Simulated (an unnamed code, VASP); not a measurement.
**MgSi in VASP and in the unnamed code**

INCAR

```
SYSTEM = MgSi
ALGO = Normal ; EDIFF = 1E-7
ENCUT = 520 ; GGA = PS
ISIF = 2 ; ISMEAR = -1
LASPH = .True. ; LCHARG = .False.
LREAL = .False. ; LWAVE = .False.
NBANDS = 14 ; NELM = 60
PREC = Accurate ; SIGMA = 0.05
```

Contents of KPOINTS:

```
k-points
0
Gamma
  9 9 6
  0 0 0
```

POSCAR

```
MgSi
1.0
    5.4005458993     -1.5023228956      0.0000000000
    5.4005458993      1.5023228956      0.0000000000
   -1.6744536125      0.0000000000      4.5395903932
Si Mg
2 2
Direct
    0.3475170000      0.3475170000      0.1583690000
    0.6524830000      0.6524830000      0.8416310000
    0.1057930000      0.1057930000      0.3140480000
    0.8942070000      0.8942070000      0.6859520000
```

input.yaml

```yaml
crystal:
  lattice:
    - [5.4005458993, -1.5023228956, 0.0]
    - [5.4005458993, 1.5023228956, 0.0]
    - [-1.6744536125, 0.0, 4.5395903932]
  atoms:
    - { symbol: Si, position: [0.347517, 0.347517, 0.158369] }
    - { symbol: Si, position: [0.652483, 0.652483, 0.841631] }
    - { symbol: Mg, position: [0.105793, 0.105793, 0.314048] }
    - { symbol: Mg, position: [0.894207, 0.894207, 0.685952] }
hamiltonian:
  xc: pbesol
  pseudopotentials: { kind: paw }
kpoints:
  mp_grid: { grid: [9, 9, 6] }
scf:
  occupations: { method: fermi_dirac, width: 0.05 }
output:
  forces: true
  stress: true
  eigenvalues: true
```

Change from the starting cell: volume scaled by 1.04.

Alike in both runs: task single point; functional PBEsol; k mesh 9 × 9 × 6; occupations fermi-dirac, width 0.05 eV; no spin polarisation.

```csv
,VASP,unnamed code
version,VASP 6.6.1,unnamed code
potentials or method,"VASP PAW PBE potentials, release 64 (Si, Mg)",unnamed-code PAW
plane-wave cutoff (eV),520,420
valence electrons in the cell,12,28
```

The unnamed code gave:

| Quantity | Value |
| --- | --- |
| gap on the k mesh at the Fermi level (eV) | none |
| pressure (GPa) | -3.3 |
| largest component of the traceless stress (GPa) | 2.87 |
| rms of the force components (eV/Å) | 0.103 |

Which values does VASP return?

gap on the k mesh at the Fermi level (eV): none; pressure (GPa): -3.3; largest component of the traceless stress (GPa): 2.90; rms of the force components (eV/Å): 0.101.

Atom by atom the forces differ by 0.002 eV/Å (rms over components). A gap of «none» marks a metal or a gap that the smearing closes. The two sets of potentials don't hold the same shells in valence.

Caveats: the PAW data sets were made with another functional, which shifts forces and pressure a little (VASP); the PAW data sets come from PBE, with cores solved anew for the run's functional, which leaves a small shift of forces and pressure (unnamed code).

Cost of the runs:

|  | VASP | unnamed code |
| --- | --- | --- |
| wall time | not given | 5.5 s |
| run on | 1 core | 1 thread |
| processor | Intel Xeon 6975P-C (Granite Rapids) | Intel Xeon at 2.3 GHz |
| launch command | `mpirun -np 1 vasp_std > vasp.out` | `dft run input.yaml --threads 1 --pin off --max-ram 3584MiB --backend cpu --events-out ev --progress --plain --runs-dir out` |

Each time is that of a single run on a host shared with other jobs, which can slow it. A time includes anything else that the run computed. The unnamed code was a development build.
